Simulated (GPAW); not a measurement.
# Mo3Pt (Pm-3m) in GPAW: a series of runs

The runs below take Mo3Pt through relaxation of cell and atoms, with PBEsol, PBEsol+D3, PBEsol+D3(BJ), PBEsol+D3(BJ)+ATM, PBEsol+D4.

All numbers are computed with GPAW 26.7.0; they aren't measurements. Logs are shortened: lines on timing, memory, paths and dates and some standing lists are left out, and cuts for length are marked. The log counts tension as positive stress, the text compression.

## 1. Starting point

It takes space group Pm-3m (No. 221, cubic). Conventional cell: a = 3.974 Å, b = 3.974 Å, c = 3.974 Å, α = 90.00°, β = 90.00°, γ = 90.00°. Pt (site symmetry m-3m) has 12 Mo at 2.81 Å as nearest neighbours. Mo (site symmetry 4/mmm) is surrounded by 4 Pt at 2.81 Å and 8 Mo at 2.81 Å.

The cell comes from a database or a generator and needn't be the stable form of this composition.

## 2. Relaxation of cell and atoms, PBEsol

run.py

```python
from ase import Atoms
from ase.filters import FrechetCellFilter
from ase.io import write
from ase.optimize import BFGS
from gpaw import GPAW, PW, setup_paths

setup_paths.insert(0, '.')

atoms = Atoms(['Pt', 'Mo', 'Mo', 'Mo'],
              cell=[[3.973984, 0.0, 0.0],
                    [0.0, 3.973984, 0.0],
                    [0.0, 0.0, 3.973984]],
              scaled_positions=[[0.0, 0.0, 0.0],
                                [0.5, 0.5, 0.0],
                                [0.5, 0.0, 0.5],
                                [0.0, 0.5, 0.5]],
              pbc=True)

calc = GPAW(mode=PW(600),
            xc='PBEsol',
            kpts={'size': (7, 7, 7), 'gamma': True},
            occupations={'name': 'fermi-dirac', 'width': 0.05},
            nbands=51,
            convergence={'density': 1e-05, 'forces': 0.0001},
            maxiter=150,
            txt='gpaw.txt')
atoms.calc = calc
opt = BFGS(FrechetCellFilter(atoms), trajectory='relax.traj', logfile='-')
done = opt.run(fmax=0.02, steps=60)
calc.write('gs.gpw')
write('result.traj', atoms)
print('Converged:', done)
print('Cell:', atoms.cell.cellpar().round(4))
print('Volume:', round(atoms.get_volume(), 4))
print(atoms.get_scaled_positions().round(5))
```

Potentials or basis: PAW data sets generated in the run's folder for this functional, pw.

On the command line:

```sh
> gpaw-setup -f PBEsol Mo Pt
> OMP_NUM_THREADS=1 python run.py
```

gpaw.txt:

```text
__  _  _
 | _ |_)|_||  |
 |__||  | ||/\| - 26.7.0

Input parameters:
  mode=PW(ecut=600.0),
  convergence={'density': 1e-05, 'forces': 0.0001},
  kpts=MonkhorstPack(size=(7, 7, 7), gamma=True),
  maxiter=150,
  nbands=51,
  occupations=Occupations(name='fermi-dirac', width=0.05),
  xc=XC(name='PBEsol')

Diagonalizing LCAO Hamiltonian
Converting LCAO to pw mode
   .---------.
  /|         |
 * |         |
 |Mo         |
 | |         |
 | .--Mo-----.
 |/    Mo   /
 Pt--------*

Atoms  # Å, Bohr magnetons
|   | symbol |        x |        y |        z |    initial magnetic moments |
|---|--------|----------|----------|----------|-----------------------------|
| 0 |     Pt | 0.000000 | 0.000000 | 0.000000 | ( 0.0000,  0.0000,  0.0000) |
| 1 |     Mo | 1.986992 | 1.986992 | 0.000000 | ( 0.0000,  0.0000,  0.0000) |
| 2 |     Mo | 1.986992 | 0.000000 | 1.986992 | ( 0.0000,  0.0000,  0.0000) |
| 3 |     Mo | 0.000000 | 1.986992 | 1.986992 | ( 0.0000,  0.0000,  0.0000) |

Unit cell  # Å
| periodic |        x |        y |        z |  lengths |    angles |
|----------|----------|----------|----------|----------|-----------|
|      yes | 3.973984 | 0.000000 | 0.000000 | 3.973984 | 90.000000 |
|      yes | 0.000000 | 3.973984 | 0.000000 | 3.973984 | 90.000000 |
|      yes | 0.000000 | 0.000000 | 3.973984 | 3.973984 | 90.000000 |
[... 188 lines left out ...]
SCF iterations
|iter     | |      energy | eigst |  dens |force |
|---------|-|-------------|-------|-------|------|
|iter:   1| |  -47.518496 | +0.45 |       |      |
|iter:   2| |  -46.859723 | -1.61 | -1.01 |      |
|iter:   3| |  -45.316215 | -0.88 | -1.05 |      |
|iter:   4| |  -45.014130 | -1.24 | -1.29 |      |
|iter:   5| |  -43.929586 | -2.09 | -1.47 |      |
|iter:   6| |  -43.899112 | -2.79 | -1.98 |      |
|iter:   7| |  -43.889600 | -3.78 | -2.23 |      |
|iter:   8| |  -43.889188c| -4.31 | -2.71 |      |
|iter:   9| |  -43.889237c| -5.55 | -3.74 |      |
|iter:  10| |  -43.889249c| -5.95 | -4.09 |      |
|iter:  11| |  -43.889250c| -7.23 | -5.05c|      |
|iter:  12| |  -43.889249c| -7.62c| -5.21c|      |
|iter:  13| |  -43.889249c| -8.07c| -6.19c|-26.07c|

Converged in 13 steps
Energy contributions relative to reference atoms: (reference = -830459.724704)

Energy contributions:
  Kinetic:         -62.569052
  Coulomb:          41.756194
  Zero:             -1.279532
  External:          0.000000
  Xc:              -21.777185
  Entropy:          -0.039346
  Spinorbit:         0.000000
  ----------------------------
  Free energy:     -43.908922
  Extrapolated:    -43.889249
[... 23 lines left out ...]
|         31 |        15.638 |     0.000 |
|         32 |        15.900 |     0.000 |
|        ... |               |           |
|         50 |        31.608 |     0.000 |

No gap
No difference between direct/indirect transitions

Stress tensor  # eV/Ang^3
|         x |         y |        z |
|-----------|-----------|----------|
|  0.063746 | -0.000000 | 0.000000 |
| -0.000000 |  0.063746 | 0.000000 |
|  0.000000 |  0.000000 | 0.063746 |

Forces  # eV/Ang
|        x |        y |        z |
|----------|----------|----------|
| -0.00000 | -0.00000 | -0.00000 |  # Pt   0
|  0.00000 |  0.00000 |  0.00000 |  # Mo   1
|  0.00000 |  0.00000 |  0.00000 |  # Mo   2
| -0.00000 |  0.00000 |  0.00000 |  # Mo   3

Interpolating wave functions to new cell

         Mo
            Mo
              Mo
       Pt

Atoms  # Å, Bohr magnetons
|   | symbol |         x |         y |         z |    initial magnetic moments |
|---|--------|-----------|-----------|-----------|-----------------------------|
| 0 |     Pt | -0.000000 | -0.000000 | -0.000000 | ( 0.0000,  0.0000,  0.0000) |
| 1 |     Mo |  1.979907 |  1.979907 |  0.000000 | ( 0.0000,  0.0000,  0.0000) |
| 2 |     Mo |  1.979907 |  0.000000 |  1.979907 | ( 0.0000,  0.0000,  0.0000) |
| 3 |     Mo |  0.000000 |  1.979907 |  1.979907 | ( 0.0000,  0.0000,  0.0000) |

Unit cell  # Å
| periodic |        x |        y |        z |  lengths |    angles |
|----------|----------|----------|----------|----------|-----------|
|      yes | 3.959814 | 0.000000 | 0.000000 | 3.959814 | 90.000000 |
|      yes | 0.000000 | 3.959814 | 0.000000 | 3.959814 | 90.000000 |
|      yes | 0.000000 | 0.000000 | 3.959814 | 3.959814 | 90.000000 |
[... 188 lines left out ...]
SCF iterations
|iter     | |      energy | eigst |  dens |force |
|---------|-|-------------|-------|-------|------|
|iter:   1| |  -43.944677 | -1.84 |       |      |
|iter:   2| |  -43.940131 | -3.77 | -2.16 |      |
|iter:   3| |  -43.926282c| -3.63 | -2.22 |      |
|iter:   4| |  -43.925630c| -4.49 | -2.75 |      |
|iter:   5| |  -43.925891c| -5.55 | -3.29 |      |
|iter:   6| |  -43.926221c| -5.27 | -3.44 |      |
|iter:   7| |  -43.926220c| -6.88 | -4.38 |      |
|iter:   8| |  -43.926218c| -7.56c| -4.75 |      |
|iter:   9| |  -43.926218c| -8.04c| -5.53c|      |
|iter:  10| |  -43.926217c| -8.68c| -6.03c|-27.49c|

Converged in 10 steps
Energy contributions relative to reference atoms: (reference = -830459.724704)

Energy contributions:
  Kinetic:         -58.541705
  Coulomb:          38.490171
  Zero:             -1.291373
  External:          0.000000
  Xc:              -22.563714
  Entropy:          -0.039192
  Spinorbit:         0.000000
  ----------------------------
  Free energy:     -43.945813
  Extrapolated:    -43.926217
[... 23 lines left out ...]
|         31 |        15.868 |     0.000 |
|         32 |        16.126 |     0.000 |
|        ... |               |           |
|         50 |        31.855 |     0.000 |

No gap
No difference between direct/indirect transitions

Stress tensor  # eV/Ang^3
|         x |         y |        z |
|-----------|-----------|----------|
|  0.047407 | -0.000000 | 0.000000 |
| -0.000000 |  0.047407 | 0.000000 |
|  0.000000 |  0.000000 | 0.047407 |

Forces  # eV/Ang
|       x |        y |       z |
|---------|----------|---------|
| 0.00000 |  0.00000 | 0.00000 |  # Pt   0
| 0.00000 |  0.00000 | 0.00000 |  # Mo   1
| 0.00000 | -0.00000 | 0.00000 |  # Mo   2
| 0.00000 |  0.00000 | 0.00000 |  # Mo   3

Interpolating wave functions to new cell

         Mo
            Mo
              Mo
       Pt

Atoms  # Å, Bohr magnetons
|   | symbol |         x |        y |        z |    initial magnetic moments |
|---|--------|-----------|----------|----------|-----------------------------|
| 0 |     Pt | -0.000000 | 0.000000 | 0.000000 | ( 0.0000,  0.0000,  0.0000) |
| 1 |     Mo |  1.960313 | 1.960313 | 0.000000 | ( 0.0000,  0.0000,  0.0000) |
| 2 |     Mo |  1.960313 | 0.000000 | 1.960313 | ( 0.0000,  0.0000,  0.0000) |
| 3 |     Mo |  0.000000 | 1.960313 | 1.960313 | ( 0.0000,  0.0000,  0.0000) |

Unit cell  # Å
| periodic |        x |        y |        z |  lengths |    angles |
|----------|----------|----------|----------|----------|-----------|
|      yes | 3.920626 | 0.000000 | 0.000000 | 3.920626 | 90.000000 |
|      yes | 0.000000 | 3.920626 | 0.000000 | 3.920626 | 90.000000 |
|      yes | 0.000000 | 0.000000 | 3.920626 | 3.920626 | 90.000000 |
[... 239 lines left out ...]
|         31 |        16.519 |     0.000 |
|         32 |        16.771 |     0.000 |
|        ... |               |           |
|         50 |        32.549 |     0.000 |

No gap
No difference between direct/indirect transitions

Stress tensor  # eV/Ang^3
|         x |         y |         z |
|-----------|-----------|-----------|
| -0.002520 |  0.000000 |  0.000000 |
|  0.000000 | -0.002520 |  0.000000 |
|  0.000000 |  0.000000 | -0.002520 |

Forces  # eV/Ang
|        x |        y |       z |
|----------|----------|---------|
| -0.00000 | -0.00000 | 0.00000 |  # Pt   0
|  0.00000 |  0.00000 | 0.00000 |  # Mo   1
|  0.00000 | -0.00000 | 0.00000 |  # Mo   2
| -0.00000 |  0.00000 | 0.00000 |  # Mo   3

Interpolating wave functions to new cell

         Mo
            Mo
              Mo
       Pt

Atoms  # Å, Bohr magnetons
|   | symbol |         x |         y |        z |    initial magnetic moments |
|---|--------|-----------|-----------|----------|-----------------------------|
| 0 |     Pt | -0.000000 |  0.000000 | 0.000000 | ( 0.0000,  0.0000,  0.0000) |
| 1 |     Mo |  1.961270 |  1.961270 | 0.000000 | ( 0.0000,  0.0000,  0.0000) |
| 2 |     Mo |  1.961270 | -0.000000 | 1.961270 | ( 0.0000,  0.0000,  0.0000) |
| 3 |     Mo | -0.000000 |  1.961270 | 1.961270 | ( 0.0000,  0.0000,  0.0000) |

Unit cell  # Å
| periodic |         x |         y |         z |  lengths |    angles |
|----------|-----------|-----------|-----------|----------|-----------|
|      yes |  3.922539 | -0.000000 | -0.000000 | 3.922539 | 90.000000 |
|      yes | -0.000000 |  3.922539 | -0.000000 | 3.922539 | 90.000000 |
|      yes |  0.000000 | -0.000000 |  3.922539 | 3.922539 | 90.000000 |

Number of symmetries: 48
Symmetry operations  # r_c * U_cc + t_c -> r_c
|    | kind |            matrix            |
|----|------|------------------------------|
|  0 |  E   |  1, 0, 0,  0, 1, 0,  0, 0, 1 |
|  1 |  σ   |  1, 0, 0,  0, 1, 0,  0, 0,-1 |
|  2 |  σ   |  1, 0, 0,  0, 0, 1,  0, 1, 0 |
|  3 |  C4  |  1, 0, 0,  0, 0, 1,  0,-1, 0 |
|  4 |  C4  |  1, 0, 0,  0, 0,-1,  0, 1, 0 |
|  5 |  σ   |  1, 0, 0,  0, 0,-1,  0,-1, 0 |
|  6 |  σ   |  1, 0, 0,  0,-1, 0,  0, 0, 1 |
|  7 |  C2  |  1, 0, 0,  0,-1, 0,  0, 0,-1 |
|  8 |  σ   |  0, 1, 0,  1, 0, 0,  0, 0, 1 |
|  9 |  C2  |  0, 1, 0,  1, 0, 0,  0, 0,-1 |
| 10 |  C3  |  0, 1, 0,  0, 0, 1,  1, 0, 0 |
| 11 |  S6  |  0, 1, 0,  0, 0, 1, -1, 0, 0 |
| 12 |  S6  |  0, 1, 0,  0, 0,-1,  1, 0, 0 |
| 13 |  C3  |  0, 1, 0,  0, 0,-1, -1, 0, 0 |
[... 218 lines left out ...]
|         31 |        16.487 |     0.000 |
|         32 |        16.739 |     0.000 |
|        ... |               |           |
|         50 |        32.515 |     0.000 |

No gap
No difference between direct/indirect transitions

Stress tensor  # eV/Ang^3
|        x |        y |        z |
|----------|----------|----------|
| 0.000085 | 0.000000 | 0.000000 |
| 0.000000 | 0.000085 | 0.000000 |
| 0.000000 | 0.000000 | 0.000085 |

Forces  # eV/Ang
|       x |       y |        z |
|---------|---------|----------|
| 0.00000 | 0.00000 | -0.00000 |  # Pt   0
| 0.00000 | 0.00000 | -0.00000 |  # Mo   1
| 0.00000 | 0.00000 |  0.00000 |  # Mo   2
| 0.00000 | 0.00000 |  0.00000 |  # Mo   3

# Writing to gs.gpw (mode='')
```

Wall time 2.9 min (1 thread of Arm Neoverse V1, shared host); peak memory 0.25 GiB.

Results:

```yaml
Free_energy: -43.9873 eV
Relaxed_volume: 15.09 Å³/atom
Relaxed_cell: a = 3.923 Å, b = 3.923 Å, c = 3.923 Å, α = 90.00°, β = 90.00°, γ = 90.00°
Space_group_after_relaxing_to_0.05_Å: Pm-3m (No. 221)
Energy_gained_by_relaxing: 19.6 meV/atom
Ionic_steps: 4
Pressure_after_relaxing: 0.0 GPa
Band_gap_on_the_k_mesh: none (metal or under the smearing width)
```

Step by step:
```
step  energy change (eV)  largest force (eV/Å)  pressure (GPa)  volume (Å³)
   1              0.0000                0.0000          -10.21        62.76
   2             -0.0370                0.0000           -7.60        62.09
   3             -0.0784                0.0000            0.40        60.27
   4             -0.0785                0.0000           -0.01        60.35
```

Final structure:
```yaml
crystal:
  lattice:
    - [3.92254, 0.00000, 0.00000]
    - [0.00000, 3.92254, 0.00000]
    - [0.00000, 0.00000, 3.92254]
  atoms:
    - { symbol: Pt, position: [0.00000, 0.00000, 0.00000] }
    - { symbol: Mo, position: [0.50000, 0.50000, 0.00000] }
    - { symbol: Mo, position: [0.50000, 0.00000, 0.50000] }
    - { symbol: Mo, position: [0.00000, 0.50000, 0.50000] }
```

Levels at points of the mesh, in eV from the Fermi level:
```tsv
k point	band 24	band 25	band 26	band 27	band 28	band 29	band 30	band 31	band 32	band 33
(0.00, 0.00, 0.00)	-1.84	-1.84	0.30	0.30	2.92	2.92	2.92	3.21	3.21	3.47
```

Caveat: the real-space grid changes only in steps as the cell moves.

## 3. Relaxation of cell and atoms, PBEsol+D3

Changes to run.py since step 2:

```diff
@@ -1,2 +1,3 @@
 from ase import Atoms
+from ase.calculators.mixing import SumCalculator
 from ase.filters import FrechetCellFilter
@@ -4,2 +5,3 @@
 from ase.optimize import BFGS
+from dftd3.ase import DFTD3
 from gpaw import GPAW, PW, setup_paths
@@ -26,3 +28,3 @@
             txt='gpaw.txt')
-atoms.calc = calc
+atoms.calc = SumCalculator([calc, DFTD3(method='pbesol', damping='d3zero')])
 opt = BFGS(FrechetCellFilter(atoms), trajectory='relax.traj', logfile='-')
```

Potentials or basis: PAW data sets generated in the run's folder for this functional, pw.

On the command line:

```sh
> gpaw-setup -f PBEsol Mo Pt
> OMP_NUM_THREADS=1 python run.py
```

gpaw.txt:

```text
__  _  _
 | _ |_)|_||  |
 |__||  | ||/\| - 26.7.0

Input parameters:
  mode=PW(ecut=600.0),
  convergence={'density': 1e-05, 'forces': 0.0001},
  kpts=MonkhorstPack(size=(7, 7, 7), gamma=True),
  maxiter=150,
  nbands=51,
  occupations=Occupations(name='fermi-dirac', width=0.05),
  xc=XC(name='PBEsol')

Diagonalizing LCAO Hamiltonian
Converting LCAO to pw mode
   .---------.
  /|         |
 * |         |
 |Mo         |
 | |         |
 | .--Mo-----.
 |/    Mo   /
 Pt--------*

Atoms  # Å, Bohr magnetons
|   | symbol |        x |        y |        z |    initial magnetic moments |
|---|--------|----------|----------|----------|-----------------------------|
| 0 |     Pt | 0.000000 | 0.000000 | 0.000000 | ( 0.0000,  0.0000,  0.0000) |
| 1 |     Mo | 1.986992 | 1.986992 | 0.000000 | ( 0.0000,  0.0000,  0.0000) |
| 2 |     Mo | 1.986992 | 0.000000 | 1.986992 | ( 0.0000,  0.0000,  0.0000) |
| 3 |     Mo | 0.000000 | 1.986992 | 1.986992 | ( 0.0000,  0.0000,  0.0000) |

Unit cell  # Å
| periodic |        x |        y |        z |  lengths |    angles |
|----------|----------|----------|----------|----------|-----------|
|      yes | 3.973984 | 0.000000 | 0.000000 | 3.973984 | 90.000000 |
|      yes | 0.000000 | 3.973984 | 0.000000 | 3.973984 | 90.000000 |
|      yes | 0.000000 | 0.000000 | 3.973984 | 3.973984 | 90.000000 |

Number of symmetries: 48
Symmetry operations  # r_c * U_cc + t_c -> r_c
[... 839 lines left out ...]
| 0 |     Pt | -0.000000 | -0.000000 | -0.000000 | ( 0.0000,  0.0000,  0.0000) |
| 1 |     Mo |  1.945754 |  1.945754 | -0.000000 | ( 0.0000,  0.0000,  0.0000) |
| 2 |     Mo |  1.945754 | -0.000000 |  1.945754 | ( 0.0000,  0.0000,  0.0000) |
| 3 |     Mo | -0.000000 |  1.945754 |  1.945754 | ( 0.0000,  0.0000,  0.0000) |

Unit cell  # Å
| periodic |        x |         y |         z |  lengths |    angles |
|----------|----------|-----------|-----------|----------|-----------|
|      yes | 3.891507 |  0.000000 | -0.000000 | 3.891507 | 90.000000 |
|      yes | 0.000000 |  3.891507 | -0.000000 | 3.891507 | 90.000000 |
|      yes | 0.000000 | -0.000000 |  3.891507 | 3.891507 | 90.000000 |

Number of symmetries: 48
Symmetry operations  # r_c * U_cc + t_c -> r_c
|    | kind |            matrix            |
|----|------|------------------------------|
|  0 |  E   |  1, 0, 0,  0, 1, 0,  0, 0, 1 |
|  1 |  σ   |  1, 0, 0,  0, 1, 0,  0, 0,-1 |
|  2 |  σ   |  1, 0, 0,  0, 0, 1,  0, 1, 0 |
|  3 |  C4  |  1, 0, 0,  0, 0, 1,  0,-1, 0 |
|  4 |  C4  |  1, 0, 0,  0, 0,-1,  0, 1, 0 |
|  5 |  σ   |  1, 0, 0,  0, 0,-1,  0,-1, 0 |
|  6 |  σ   |  1, 0, 0,  0,-1, 0,  0, 0, 1 |
|  7 |  C2  |  1, 0, 0,  0,-1, 0,  0, 0,-1 |
|  8 |  σ   |  0, 1, 0,  1, 0, 0,  0, 0, 1 |
[... 174 lines left out ...]
SCF iterations
|iter     | |      energy | eigst |  dens |force |
|---------|-|-------------|-------|-------|------|
|iter:   1| |  -43.938426 | -2.57 |       |      |
|iter:   2| |  -43.937831 | -4.57 | -2.61 |      |
|iter:   3| |  -43.936246c| -4.51 | -2.66 |      |
|iter:   4| |  -43.936090c| -5.38 | -3.22 |      |
|iter:   5| |  -43.936150c| -6.47 | -3.70 |      |
|iter:   6| |  -43.936196c| -6.11 | -3.87 |      |
|iter:   7| |  -43.936198c| -7.56c| -4.75 |      |
|iter:   8| |  -43.936198c| -7.97c| -5.19c|      |
|iter:   9| |  -43.936198c| -8.37c| -5.85c|-25.36c|

Converged in 9 steps
Energy contributions relative to reference atoms: (reference = -830459.724704)
[... 40 lines left out ...]
No gap
No difference between direct/indirect transitions

Stress tensor  # eV/Ang^3
|         x |         y |         z |
|-----------|-----------|-----------|
| -0.044409 | -0.000000 |  0.000000 |
| -0.000000 | -0.044409 | -0.000000 |
|  0.000000 | -0.000000 | -0.044409 |

Forces  # eV/Ang
|        x |        y |        z |
|----------|----------|----------|
| -0.00000 | -0.00000 |  0.00000 |  # Pt   0
|  0.00000 |  0.00000 | -0.00000 |  # Mo   1
|  0.00000 | -0.00000 |  0.00000 |  # Mo   2
|  0.00000 |  0.00000 | -0.00000 |  # Mo   3

# Writing to gs.gpw (mode='')
```

Wall time 3 min (1 thread of Arm Neoverse V1, shared host); peak memory 0.25 GiB.

Results:

| Property | Result |
| --- | --- |
| Free energy | -45.9383 eV |
| Relaxed volume | 14.73 Å³/atom |
| Relaxed cell | a = 3.892 Å, b = 3.892 Å, c = 3.892 Å, α = 90.00°, β = 90.00°, γ = 90.00° |
| Space group after relaxing (to 0.05 Å) | Pm-3m (No. 221) |
| Energy gained by relaxing | 51.4 meV/atom |
| Ionic steps | 4 |
| Pressure after relaxing | -0.1 GPa |
| Band gap on the k mesh | none (metal or under the smearing width) |
| Dispersion energy per atom | -0.496 eV |

The path:
```tsv
step	energy change (eV)	largest force (eV/Å)	pressure (GPa)	volume (Å³)
1	0.0000	0.0000	-16.33	62.76
2	-0.0953	0.0000	-12.36	61.69
3	-0.2046	0.0000	1.13	58.70
4	-0.2056	0.0000	-0.06	58.93
```

Final structure:
```
Pt Mo
1.0
     3.89151    0.00000    0.00000
     0.00000    3.89151    0.00000
     0.00000    0.00000    3.89151
Pt Mo
1 3
Direct
  0.00000 0.00000 0.00000
  0.50000 0.50000 0.00000
  0.50000 0.00000 0.50000
  0.00000 0.50000 0.50000
```

Levels at points of the mesh, in eV from the Fermi level:
```
           k point  band 25  band 26  band 27  band 28  band 29  band 30  band 31  band 32
(0.00, 0.00, 0.00)    -1.91     0.33     0.33     3.04     3.04     3.04     3.32     3.32
```

Caveat: the real-space grid changes only in steps as the cell moves; pairwise dispersion overbinds metals, which lowers pressure and volume.

(Part 1 of 2 ends here.)
